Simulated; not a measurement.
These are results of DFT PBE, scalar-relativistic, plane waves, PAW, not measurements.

Structure of NiB2W2:

```yaml
crystal:
  lattice:
    - [-1.60239, 2.28725, 3.55249]
    - [1.60239, -2.28725, 3.55249]
    - [1.60239, 2.28725, -3.55249]
  atoms:
    - { symbol: Ni, position: [0.00000, 0.00000, 0.00000] }
    - { symbol: B, position: [0.70242, 0.50000, 0.20242] }
    - { symbol: B, position: [0.29758, 0.50000, 0.79758] }
    - { symbol: W, position: [0.70030, 0.20030, 0.50000] }
    - { symbol: W, position: [0.29970, 0.79970, 0.50000] }
```

Cutoff 420 eV; k points 14×14×14 on the computed 5-atom cell (Γ-centred); Gaussian smearing, width 0.10 eV; no spin polarisation.

Levels along Γ–X–F2 | Σ0–Γ–Y0 | U0–X | Γ–R–W–S–Γ–T–W, in eV from the Fermi level, sorted by energy at each point. Points in fractions of the primitive reciprocal vectors: Γ (0.000 0.000 0.000), X (0.500 0.500 -0.500), F2 (0.301 0.699 -0.301), Σ0 (-0.301 0.301 0.301), Y0 (0.354 -0.354 0.354), U0 (0.646 0.354 -0.354), R (0.000 0.500 0.000), W (0.250 0.250 0.250), S (0.500 0.000 0.000), T (0.000 0.000 0.500).
```
point k (1/Å, with 2π) band 23  band 24  band 25  band 26  band 27  band 28  band 29
    Γ             0.000    -2.84    -1.63    -1.25    -0.47     1.79     2.28     2.91
    -             0.126    -2.79    -1.61    -1.28    -0.52     1.64     2.20     2.66
    -             0.253    -2.62    -1.50    -1.35    -0.65     1.24     1.98     2.06
    -             0.379    -2.40    -1.48    -1.24    -0.81     0.77     1.29     1.68
    -             0.505    -2.25    -1.66    -0.97    -0.84     0.42     0.53     1.36
    -             0.632    -1.98    -1.86    -1.09    -0.41    -0.12     0.43     1.01
    -             0.758    -2.04    -1.59    -1.13    -0.58    -0.08     0.68     0.81
    X             0.884    -2.12    -1.40    -1.12    -0.76     0.03     0.53     1.44
    -             0.996    -2.25    -1.39    -1.15    -0.61     0.00     0.56     1.37
    -             1.107    -1.95    -1.36    -1.22    -0.26    -0.13     0.68     1.14
    -             1.219    -1.73    -1.33    -1.20    -0.39     0.14     0.88     0.89
    -             1.331    -1.75    -1.46    -0.89    -0.73     0.56     0.69     1.17
    -             1.442    -1.86    -1.60    -1.07    -0.65     0.67     0.96     1.49
    -             1.554    -1.99    -1.72    -1.36    -0.60     0.93     1.33     1.82
   F2             1.665    -2.11    -1.82    -1.61    -0.70     1.39     1.68     2.11
   Σ0             1.665    -2.11    -1.82    -1.61    -0.70     1.39     1.68     2.11
    -             1.834    -2.19    -1.91    -1.91    -0.97     2.08     2.14     2.40
    -             2.002    -2.26    -2.09    -1.92    -1.27     2.32     2.47     2.52
    -             2.171    -2.49    -1.92    -1.83    -1.46     2.15     2.48     2.64
    -             2.339    -2.15    -2.00    -1.67    -1.41     2.08     2.28     2.68
    -             2.508    -2.55    -1.48    -1.46    -1.37     2.04     2.18     2.68
    -             2.676    -2.75    -1.58    -1.31    -0.75     1.85     2.26     2.75
    Γ             2.845    -2.84    -1.63    -1.25    -0.47     1.79     2.28     2.91
    -             2.984    -2.81    -1.65    -1.18    -0.47     1.72     2.09     2.86
    -             3.123    -2.79    -1.72    -0.98    -0.47     1.50     1.63     2.79
    -             3.261    -2.88    -1.81    -0.77    -0.44     1.15     1.21     2.60
    -             3.400    -3.10    -1.93    -0.67    -0.30     0.67     1.09     2.21
    -             3.539    -2.74    -2.07    -0.82    -0.06     0.09     1.23     1.90
    -             3.678    -2.21    -2.00    -1.21    -0.54     0.20     1.07     1.70
   Y0             3.816    -2.30    -1.74    -1.15    -1.13     0.37     0.50     1.33
   U0             3.816    -2.30    -1.74    -1.15    -1.13     0.37     0.50     1.33
    -             3.874    -2.06    -1.98    -1.35    -0.77     0.24     0.39     1.17
    -             3.931    -2.21    -1.80    -1.56    -0.39    -0.02     0.39     1.00
    -             3.989    -2.10    -1.74    -1.54    -0.27     0.01     0.37     0.84
    -             4.046    -1.93    -1.90    -1.28    -0.52     0.31     0.42     0.70
    -             4.104    -2.02    -1.73    -1.04    -0.76     0.21     0.60     0.82
    -             4.161    -2.09    -1.52    -0.98    -0.84     0.09     0.55     1.22
    X             4.218    -2.12    -1.40    -1.12    -0.76     0.03     0.53     1.44
    Γ             4.218    -2.84    -1.63    -1.25    -0.47     1.79     2.28     2.91
    -             4.372    -2.75    -1.58    -1.31    -0.68     1.77     2.27     2.73
    -             4.526    -2.61    -1.53    -1.45    -1.10     1.59     2.42     2.54
    -             4.679    -2.27    -2.01    -1.37    -1.28     1.38     2.39     2.70
    -             4.833    -2.52    -1.95    -1.54    -1.27     1.40     2.26     2.90
    -             4.987    -2.54    -1.80    -1.69    -1.27     1.64     2.16     2.87
    -             5.140    -2.42    -1.86    -1.78    -1.11     1.88     2.09     2.80
    R             5.294    -2.40    -1.88    -1.82    -1.03     1.98     2.07     2.81
    -             5.392    -2.41    -1.89    -1.80    -1.01     1.95     1.96     2.80
    -             5.490    -2.44    -1.94    -1.76    -0.95     1.64     1.89     2.77
    -             5.588    -2.52    -2.01    -1.69    -0.82     1.23     1.78     2.73
    -             5.686    -2.27    -2.08    -1.58    -0.61     0.79     1.62     2.66
    -             5.784    -2.11    -1.99    -1.48    -0.32     0.39     1.34     2.31
    -             5.883    -2.13    -1.73    -1.42     0.04     0.09     0.94     2.11
    W             5.981    -2.13    -1.59    -1.43    -0.03     0.40     0.56     2.06
    -             6.121    -2.22    -1.67    -1.28    -0.43     0.56     0.79     2.06
    -             6.261    -2.36    -1.91    -0.96    -0.94     0.59     1.28     2.06
    -             6.401    -2.48    -2.21    -1.38    -0.58     0.66     1.54     1.74
    -             6.541    -2.56    -2.48    -1.59    -0.22     0.77     1.26     1.53
    -             6.681    -2.61    -2.37    -1.41     0.00     0.75     0.89     1.56
    -             6.821    -2.60    -2.19    -1.08    -0.01     0.38     1.17     1.66
    S             6.961    -2.58    -2.12    -0.96    -0.05     0.31     1.40     1.47
    -             7.077    -2.63    -2.07    -0.85    -0.08     0.28     1.25     1.54
    -             7.194    -2.71    -1.95    -0.74    -0.20     0.37     1.14     1.88
    -             7.311    -2.77    -1.82    -0.82    -0.38     0.72     1.24     2.29
    -             7.428    -2.81    -1.73    -0.98    -0.48     1.14     1.50     2.47
    -             7.544    -2.83    -1.67    -1.12    -0.50     1.49     1.85     2.66
    -             7.661    -2.83    -1.64    -1.22    -0.48     1.71     2.16     2.83
    Γ             7.778    -2.84    -1.63    -1.25    -0.47     1.79     2.28     2.91
    -             7.949    -2.74    -1.60    -1.25    -0.67     1.78     2.17     2.78
    -             8.120    -2.66    -1.56    -1.18    -1.07     1.68     1.91     2.72
    -             8.291    -2.59    -1.56    -1.39    -0.93     1.50     1.55     2.48
    -             8.462    -2.50    -1.63    -1.56    -0.70     1.26     1.32     2.07
    -             8.633    -2.26    -1.81    -1.65    -0.55     1.23     1.37     1.75
    -             8.804    -2.04    -1.89    -1.70    -0.29     1.31     1.61     1.71
    T             8.975    -2.14    -1.72    -1.71    -0.12     1.50     1.53     1.90
    -             9.038    -2.14    -1.71    -1.70    -0.12     1.44     1.44     1.91
    -             9.101    -2.14    -1.68    -1.68    -0.11     1.23     1.30     1.93
    -             9.164    -2.14    -1.66    -1.63    -0.10     0.98     1.11     1.95
    -             9.227    -2.14    -1.63    -1.56    -0.09     0.75     0.91     1.99
    -             9.290    -2.14    -1.61    -1.50    -0.06     0.56     0.73     2.02
    -             9.354    -2.14    -1.59    -1.45    -0.04     0.44     0.60     2.05
    W             9.417    -2.13    -1.59    -1.43    -0.03     0.40     0.56     2.06
```

Spin-orbit coupling is left out, which matters for the bands of heavy elements. Spin polarisation was left out, and a magnetic state may lie lower.

A ferromagnetic start lost its moments in a first run, so spin was left out; other magnetic orders weren't tried.

Cost: 1 run of about 2.9 core-minutes, on Arm Neoverse V2 (shared hosts).